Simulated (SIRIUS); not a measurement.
# CuO (Tenorite) (C2/c) in SIRIUS: equation of state

Aim: energy against volume of CuO (Tenorite) in PBEsol, for its equilibrium volume and stiffness.

Program: SIRIUS 7.12.0. These are calculated values, not measurements. Logs are shortened: lines on timing, memory, paths and dates and some standing lists are left out, and cuts for length are marked. The log counts tension as positive stress, the text compression.

### 1 The structure

Symmetry: C2/c, No. 15, monoclinic system. The conventional cell has a = 4.684 Å, b = 3.423 Å, c = 5.129 Å, α = 90.00°, β = 99.54°, γ = 90.00°. Cu (site symmetry -1) is surrounded by 4 O at 1.95 to 1.96 Å. Around O (site symmetry 2) lie 4 Cu at 1.95 to 1.96 Å.

### 2 Single point, PBEsol, 9.53 Å³/atom (volume scaled by 0.94)

sirius.json

```json
{
  "control": {
    "processing_unit": "cpu",
    "verbosity": 2,
    "num_bands_to_print": 35,
    "print_forces": true,
    "print_stress": true
  },
  "parameters": {
    "electronic_structure_method": "pseudopotential",
    "xc_functionals": ["XC_GGA_X_PBE_SOL", "XC_GGA_C_PBE_SOL"],
    "gk_cutoff": 9.6,
    "pw_cutoff": 19.2,
    "ngridk": [10, 10, 5],
    "shiftk": [0, 0, 0],
    "smearing": "fermi_dirac",
    "smearing_width": 0.0018374661,
    "num_bands": 35,
    "num_mag_dims": 0,
    "num_dft_iter": 100,
    "energy_tol": 1e-08,
    "density_tol": 1e-06
  },
  "iterative_solver": {
    "type": "davidson",
    "min_tolerance": 1e-10
  },
  "mixer": {
    "type": "anderson",
    "beta": 0.7,
    "max_history": 8
  },
  "settings": {
    "tol_ne": 1e-10,
    "pseudo_grid_cutoff": 6.5
  },
  "unit_cell": {
    "lattice_vectors": [
      [4.335114365158, -3.167872072456, 0.0],
      [4.335114365158, 3.167872072456, 0.0],
      [-1.573527812884, 0.0, 9.36287220352]
    ],
    "atom_coordinate_units": "lattice",
    "atom_types": ["Cu", "O"],
    "atom_files": {
      "Cu": "Cu.json",
      "O": "O.json"
    },
    "atoms": {
      "Cu": [
        [0.5, 0.0, 0.5],
        [0.0, 0.5, 0.0]
      ],
      "O": [
        [0.4184, 0.5816, 0.75],
        [0.5816, 0.4184, 0.25]
      ]
    }
  }
}
```

Potentials or basis: PseudoDojo 0.4.1 PBEsol standard (scalar relativistic).

The run is started by

```sh
upf_to_json Cu.upf
upf_to_json O.upf
OMP_NUM_THREADS=4 sirius.scf --input=sirius.json --output=out.json --task=0
```

What it wrote:

```text
[info] SIRIUS version : 7.12.0
[info] number of MPI ranks           : 1
[info] MPI grid                      : 1 1
[info] maximum number of OMP threads : 4
[fft] FFT context for density and potential
[fft] =====================================
[fft]   comm size                             : 1
[fft]   plane wave cutoff                     : 19.2
[fft]   grid size                             : 36 36 64   total : 82944
[fft]   grid limits                           : -17 18   -17 18   -31 32
[fft]   number of G-vectors within the cutoff : 15368
[fft]   local number of G-vectors             : 15368
[fft]   number of G-shells                    : 7986
[fft] FFT context for coarse grid
[fft] =====================================
[fft]   comm size                             : 1
[fft]   plane wave cutoff                     : 19.2
[fft]   grid size                             : 36 36 64   total : 82944
[fft]   grid limits                           : -17 18   -17 18   -31 32
[fft]   number of G-vectors within the cutoff : 15368
[fft]   local number of G-vectors             : 15368
[fft]   number of G-shells                    : 7986
[unit cell] lattice vectors
[unit cell]   a1 :       4.3351143652     -3.1678720725      0.0000000000
[unit cell]   a2 :       4.3351143652      3.1678720725      0.0000000000
[unit cell]   a3 :      -1.5735278129      0.0000000000      9.3628722035
[unit cell] reciprocal lattice vectors
[unit cell]   b1 :       0.7246850692     -0.9917043939      0.1217908444
[unit cell]   b2 :       0.7246850692      0.9917043939      0.1217908444
[unit cell]   b3 :      -0.0000000000      0.0000000000      0.6710745560
[unit cell] unit cell volume :       257.16229072 [a.u.^3]
[unit cell] 1/sqrt(omega)    :         0.06235860
[unit cell] MT volume        :         0.00000000 ( 0.00%)
[unit cell] IT volume        :       257.16229072 (100.00%)
[unit cell] number of atom types : 2
[unit cell] type id : 0 symbol : Cu mt_radius :  14.910000 num_atoms : 2
[unit cell] type id : 1 symbol :  O mt_radius :   9.350000 num_atoms : 2
[unit cell] total number of atoms : 4
[unit cell] number of symmetry classes : 2
[unit cell] number of PAW atoms : 0
[unit cell] atom id  type id  class id             position                      vector_field
[unit cell] ------------------------------------------------------------------------------------------
[unit cell]      0        0        0      0.50000   0.00000   0.50000      0.00000   0.00000   0.00000
[unit cell]      1        0        0      0.00000   0.50000   0.00000      0.00000   0.00000   0.00000
[unit cell]      2        1        1      0.41840   0.58160   0.75000      0.00000   0.00000   0.00000
[unit cell]      3        1        1      0.58160   0.41840   0.25000      0.00000   0.00000   0.00000
[unit cell] atom id         position (Cartesian, a.u.)
[unit cell] ---------------------------------------------
[unit cell]      0       1.380793   -1.583936    4.681436
[unit cell]      1       2.167557    1.583936    0.000000
[unit cell]      2       3.154969    0.516997    7.022154
[unit cell]      3       3.941732   -0.516997    2.340718
[unit cell] class id : 0 atom id : 0 1
[unit cell] class id : 1 atom id : 2 3
[unit cell] minimum bond length:     3.611174
[unit cell] total number of pseudo wave-functions: 28
[sym] space group number   : 15
[sym] international symbol : C2/c
[sym] Hall symbol          : -C 2yc
[sym] space group transformation matrix :
[... 308 lines left out ...]
[diagonalize] ik:  137   -3.626450   -3.626434   -2.073832   -2.073460   -2.071728   -2.071596   -2.056838   -2.056553   -0.217230   -0.199066    0.232376    0.259656    0.279988    0.297550    0.307755    0.351902    0.391568    0.405762    0.408250    0.415906    0.426510    0.430075    0.438937    0.444870    0.479220    0.519365    0.683098    0.729238    0.875568    0.899746    0.929677    1.024723    1.128538    1.146061    1.165259
[diagonalize] ik:  138   -3.626453   -3.626436   -2.073655   -2.073583   -2.071739   -2.071591   -2.056688   -2.056656   -0.220985   -0.201412    0.233663    0.259873    0.290977    0.310570    0.329720    0.335650    0.394575    0.395156    0.407496    0.412212    0.422310    0.431748    0.439225    0.442086    0.481196    0.509270    0.677287    0.716857    0.896064    0.958834    0.960109    1.008225    1.100323    1.113209    1.146908
[diagonalize] ik:  139   -3.626462   -3.626446   -2.073632   -2.073455   -2.071737   -2.071594   -2.056689   -2.056558   -0.224919   -0.205153    0.231248    0.270768    0.290108    0.306213    0.323084    0.347535    0.391772    0.399566    0.407902    0.413192    0.422494    0.432826    0.436596    0.442721    0.485696    0.514727    0.664881    0.710110    0.897896    0.955576    0.969052    1.017986    1.112993    1.131834    1.179775
[... 17 lines left out ...]
[find] SCF correction                 :       0.00000036
[find] Total energy                   :    -411.80447399 (Ha),    -823.60894797 (Ry)
[find] Free energy (E-TS)             :    -411.80516215 (Ha),    -823.61032431 (Ry)
[find] band gap (eV)                  :       0.00000000
[find] Efermi                         :       0.50545936
[find] iteration : 13, RMS (target) : 1.7756e-07 (1.0000e-06) , energy difference (target) : -1.0670e-10 (1.0000e-08)
[find] bands are converged : true
[find] iterative solver converged : false
[find] converged after 14 SCF iterations!
[find] Charges and magnetic moments
[find] --------------------------------------------------------------------------------
[find] total charge          : 50.000000
[find] Energy
[find] --------------------------------------------------------------------------------
[find] valence_eval_sum               :     -28.99788038
[find] <rho|V^{XC}>                   :     -57.23410263
[find] <rho|E^{XC}>                   :     -54.43700408
[find] <mag|B^{XC}>                   :       0.00000000
[find] <rho|V^{H}>                    :     263.67779821
[find] one-electron contribution      :    -235.44157597 (Ha),    -470.88315193 (Ry)
[find] hartree contribution           :     131.83889910
[find] xc contribution                :     -54.43700408
[find] ewald contribution             :    -253.76479341
[find] PAW contribution               :       0.00000000
[find] smearing (-TS)                 :      -0.00068817
[find] SCF correction                 :       0.00000036
[find] Total energy                   :    -411.80447399 (Ha),    -823.60894797 (Ry)
[find] Free energy (E-TS)             :    -411.80516215 (Ha),    -823.61032431 (Ry)
[find] band gap (eV)                  :       0.00000000
[find] Efermi                         :       0.50545936
[ground_state] === stress tensor components [kbar] ===
[ground_state] === stress_kin ===
[ground_state] -149335.512177    0.000000 -532.854953
[ground_state]     0.000000-150870.541747    0.000000
[ground_state]  -532.854953    0.000000-148754.960180
[ground_state] === stress_har ===
[ground_state] -53963.479721    0.000000 3112.389699
[ground_state]     0.000000-42393.176988    0.000000
[ground_state]  3112.389699    0.000000-54475.481572
[ground_state] === stress_ewald ===
[ground_state] 90986.689651    0.000000 5521.222843
[ground_state]     0.000000109925.391519    0.000000
[ground_state]  5521.222843    0.00000089411.083466
[ground_state] === stress_vloc ===
[ground_state] 32293.928973    0.000000-8315.813015
[ground_state]     0.000000 2639.815437    0.000000
[ground_state] -8315.813015    0.00000034086.256622
[ground_state] === stress_xc ===
[ground_state]  3533.441004    0.000000    3.186712
[ground_state]     0.000000 3541.130074    0.000000
[ground_state]     3.186712    0.000000 3532.749355
[ground_state] === stress_core ===
[ground_state] 14756.580633    0.000000    1.622318
[ground_state]     0.00000014758.881242    0.000000
[ground_state]     1.622318    0.00000014757.402078
[ground_state] === stress_nonloc ===
[ground_state] 61635.071844    0.000000  231.286780
[ground_state]     0.00000062304.435593    0.000000
[ground_state]   231.286780    0.00000061346.556733
[ground_state] === stress_us_nl ===
[ground_state] 61635.071844    0.000000  231.286780
[ground_state]     0.00000062304.435593    0.000000
[ground_state]   231.286780    0.00000061346.556733
[ground_state] === stress_total ===
[ground_state]   -93.279793    0.000000   21.040384
[ground_state]     0.000000  -94.064870    0.000000
[ground_state]    21.040384    0.000000  -96.393497
[ground_state] ==== total Forces in Ha/bohr =====
[ground_state] atom:    0, force:       0.0000000      0.0000000      0.0000000
[ground_state] atom:    1, force:       0.0000000      0.0000000      0.0000000
[ground_state] atom:    2, force:      -0.0000000     -0.0032667     -0.0000000
[ground_state] atom:    3, force:       0.0000000      0.0032667     -0.0000000
[ground_state] ==== ultrasoft contribution from Qij =====
[ground_state] atom:    0, force:       0.0000000      0.0000000      0.0000000
[ground_state] atom:    1, force:       0.0000000      0.0000000      0.0000000
[ground_state] atom:    2, force:       0.0000000      0.0000000      0.0000000
[ground_state] atom:    3, force:       0.0000000      0.0000000      0.0000000
[ground_state] ==== non-local contribution from Beta-projector =====
[ground_state] atom:    0, force:       0.0000000      0.0000000      0.0000000
[ground_state] atom:    1, force:       0.0000000      0.0000000      0.0000000
[ground_state] atom:    2, force:      -0.0000000     -0.1452625      0.0000000
[ground_state] atom:    3, force:       0.0000000      0.1452625      0.0000000
[ground_state] ==== contribution from local potential =====
[ground_state] atom:    0, force:       0.0000000      0.0000000      0.0000000
[ground_state] atom:    1, force:       0.0000000      0.0000000      0.0000000
[ground_state] atom:    2, force:       0.0000000     -1.6074190     -0.0000000
[ground_state] atom:    3, force:       0.0000000      1.6074190      0.0000000
[ground_state] ==== contribution from core density =====
[ground_state] atom:    0, force:       0.0000000      0.0000000      0.0000000
[ground_state] atom:    1, force:       0.0000000      0.0000000      0.0000000
[ground_state] atom:    2, force:       0.0000000      0.0043962      0.0000000
[ground_state] atom:    3, force:       0.0000000     -0.0043962     -0.0000000
[ground_state] ==== Ewald forces from ions =====
[ground_state] atom:    0, force:       0.0000000      0.0000000      0.0000000
[ground_state] atom:    1, force:       0.0000000      0.0000000      0.0000000
[ground_state] atom:    2, force:       0.0000000      1.7450186      0.0000000
[ground_state] atom:    3, force:       0.0000000     -1.7450186      0.0000000
[~DFT_ground_state] local op. applied: 147428
[~DFT_ground_state] evp. work count: 16940.7
[~DFT_ground_state] number of iterative solver steps: 4241
```

Wall time 98 s (4 threads of Intel Xeon 6975P-C (Granite Rapids), shared host); peak memory 1.5 GiB.

Results:

```yaml
Free_energy: -11205.7893 eV
Pressure: 9.5 GPa
Largest_force: 0.168 eV/Å
Band_gap_on_the_k_mesh: none (metal or under the smearing width)
```

Caveat: the run has no spin polarisation; semilocal functionals often make such compounds metallic where correlation or magnetic order opens a gap, which also shifts bond lengths.

### 3 Single point, PBEsol, 9.73 Å³/atom (volume scaled by 0.96)

Edit sirius.json of step 2 so:

```diff
@@ -38,5 +38,5 @@
     "lattice_vectors": [
-      [4.335114365158, -3.167872072456, 0.0],
-      [4.335114365158, 3.167872072456, 0.0],
-      [-1.573527812884, 0.0, 9.36287220352]
+      [4.365644345413, -3.190181765801, 0.0],
+      [4.365644345413, 3.190181765801, 0.0],
+      [-1.584609359819, 0.0, 9.428810095744]
     ],
```

Potentials or basis: PseudoDojo 0.4.1 PBEsol standard (scalar relativistic).

The run is started by

```sh
upf_to_json Cu.upf
upf_to_json O.upf
OMP_NUM_THREADS=4 sirius.scf --input=sirius.json --output=out.json --task=0
```

Wall time 96 s (4 threads of Intel Xeon 6975P-C (Granite Rapids), shared host); peak memory 1.6 GiB.

It converged, with:

```
Free energy            : -11205.8254 eV
Pressure               : 4.8 GPa
Largest force          : 0.243 eV/Å
Band gap on the k mesh : none (metal or under the smearing width)
```

Caveat: the run has no spin polarisation; semilocal functionals often make such compounds metallic where correlation or magnetic order opens a gap, which also shifts bond lengths.

### 4 Single point, PBEsol, 9.93 Å³/atom (volume scaled by 0.98)

Edit sirius.json of step 3 so:

```diff
@@ -38,5 +38,5 @@
     "lattice_vectors": [
-      [4.365644345413, -3.190181765801, 0.0],
-      [4.365644345413, 3.190181765801, 0.0],
-      [-1.584609359819, 0.0, 9.428810095744]
+      [4.395753188862, -3.2121837146, 0.0],
+      [4.395753188862, 3.2121837146, 0.0],
+      [-1.595538045486, 0.0, 9.493838427258]
     ],
```

The run is started by

```sh
upf_to_json Cu.upf
upf_to_json O.upf
OMP_NUM_THREADS=4 sirius.scf --input=sirius.json --output=out.json --task=0
```

Wall time 1.7 min (4 threads of Intel Xeon 6975P-C (Granite Rapids), shared host); peak memory 1.6 GiB.

The run converged. Its results:

* Free energy: -11205.8394 eV
* Pressure: 0.7 GPa
* Largest force: 0.312 eV/Å
* Band gap on the k mesh: none (metal or under the smearing width)

Caveat: the run has no spin polarisation; semilocal functionals often make such compounds metallic where correlation or magnetic order opens a gap, which also shifts bond lengths.

### 5 Single point, PBEsol, 10.13 Å³/atom

Edit sirius.json of step 4 so:

```diff
@@ -38,5 +38,5 @@
     "lattice_vectors": [
-      [4.395753188862, -3.2121837146, 0.0],
-      [4.395753188862, 3.2121837146, 0.0],
-      [-1.595538045486, 0.0, 9.493838427258]
+      [4.425455124955, -3.233888317072, 0.0],
+      [4.425455124955, 3.233888317072, 0.0],
+      [-1.606319035072, 0.0, 9.55798793011]
     ],
```

The run is started by

```sh
upf_to_json Cu.upf
upf_to_json O.upf
OMP_NUM_THREADS=4 sirius.scf --input=sirius.json --output=out.json --task=0
```

It took 1.7 min on 4 threads of Intel Xeon 6975P-C (Granite Rapids), shared host; peak memory 1.6 GiB.

The run converged. Its results:

- Free energy: -11205.8336 eV
- Pressure: -3.0 GPa
- Largest force: 0.374 eV/Å
- Band gap on the k mesh: none (metal or under the smearing width)

Caveat: the run has no spin polarisation; semilocal functionals often make such compounds metallic where correlation or magnetic order opens a gap, which also shifts bond lengths.

### 6 Single point, PBEsol, 10.34 Å³/atom (volume scaled by 1.02)

Edit sirius.json of step 5 so:

```diff
@@ -38,5 +38,5 @@
     "lattice_vectors": [
-      [4.425455124955, -3.233888317072, 0.0],
-      [4.425455124955, 3.233888317072, 0.0],
-      [-1.606319035072, 0.0, 9.55798793011]
+      [4.45476362895, -3.255305420202, 0.0],
+      [4.45476362895, 3.255305420202, 0.0],
+      [-1.616957219567, 0.0, 9.621287708161]
     ],
```

Potentials or basis: PseudoDojo 0.4.1 PBEsol standard (scalar relativistic).

The run is started by

```sh
upf_to_json Cu.upf
upf_to_json O.upf
OMP_NUM_THREADS=4 sirius.scf --input=sirius.json --output=out.json --task=0
```

Run time: 96 s. Hardware: 4 threads of Intel Xeon 6975P-C (Granite Rapids), shared host; peak memory 1.6 GiB.

Results (log left out):

```yaml
Free_energy: -11205.8103 eV
Pressure: -6.2 GPa
Largest_force: 0.432 eV/Å
Band_gap_on_the_k_mesh: none (metal or under the smearing width)
```

Caveat: the run has no spin polarisation; semilocal functionals often make such compounds metallic where correlation or magnetic order opens a gap, which also shifts bond lengths.

### 7 Single point, PBEsol, 10.54 Å³/atom (volume scaled by 1.04)

Edit sirius.json of step 6 so:

```diff
@@ -38,5 +38,5 @@
     "lattice_vectors": [
-      [4.45476362895, -3.255305420202, 0.0],
-      [4.45476362895, 3.255305420202, 0.0],
-      [-1.616957219567, 0.0, 9.621287708161]
+      [4.483691475964, -3.276444359426, 0.0],
+      [4.483691475964, 3.276444359426, 0.0],
+      [-1.62745723598, 0.0, 9.683765352925]
     ],
```

The run is started by

```sh
upf_to_json Cu.upf
upf_to_json O.upf
OMP_NUM_THREADS=4 sirius.scf --input=sirius.json --output=out.json --task=0
```

It took 1.9 min on 4 threads of Intel Xeon 6975P-C (Granite Rapids), shared host; peak memory 1.7 GiB.

The run converged. Its results:

| Quantity | Value |
| --- | --- |
| Free energy | -11205.7713 eV |
| Pressure | -9.2 GPa |
| Largest force | 0.484 eV/Å |
| Band gap on the k mesh | none (metal or under the smearing width) |

Caveat: the run has no spin polarisation; semilocal functionals often make such compounds metallic where correlation or magnetic order opens a gap, which also shifts bond lengths.

### 8 Single point, PBEsol, 10.74 Å³/atom (volume scaled by 1.06)

Edit sirius.json of step 7 so:

```diff
@@ -38,5 +38,5 @@
     "lattice_vectors": [
-      [4.483691475964, -3.276444359426, 0.0],
-      [4.483691475964, 3.276444359426, 0.0],
-      [-1.62745723598, 0.0, 9.683765352925]
+      [4.512250790478, -3.297313994347, 0.0],
+      [4.512250790478, 3.297313994347, 0.0],
+      [-1.637823485106, 0.0, 9.745447050148]
     ],
```

The run is started by

```sh
upf_to_json Cu.upf
upf_to_json O.upf
OMP_NUM_THREADS=4 sirius.scf --input=sirius.json --output=out.json --task=0
```

Run time: 2.2 min. Hardware: 4 threads of Intel Xeon 6975P-C (Granite Rapids), shared host; peak memory 1.7 GiB.

Results (log left out):

```
Free energy            : -11205.7184 eV
Pressure               : -11.7 GPa
Largest force          : 0.532 eV/Å
Band gap on the k mesh : none (metal or under the smearing width)
```

Caveat: the run has no spin polarisation; semilocal functionals often make such compounds metallic where correlation or magnetic order opens a gap, which also shifts bond lengths.

### 9 Equation of state, PBEsol

Potentials or basis: PseudoDojo 0.4.1 PBEsol standard (scalar relativistic).

This step only gathers the single runs of the series.

Results:

```yaml
Equilibrium_volume: 9.97 Å³/atom
Bulk_modulus_at_fixed_shape_and_positions: 187 GPa
Pressure_derivative_of_the_bulk_modulus: 4.7
```

Energy against volume, from the lowest point:
| volume (Å³/atom) | energy (meV/atom) |
| --- | --- |
| 9.527 | 12.51 |
| 9.730 | 3.49 |
| 9.932 | 0.00 |
| 10.135 | 1.44 |
| 10.338 | 7.27 |
| 10.540 | 17.01 |
| 10.743 | 30.23 |

Caveat: the cell was scaled at fixed shape and fractional positions, which overstates the stiffness of a crystal with free parameters, most of all of layers and chains; the run has no spin polarisation.
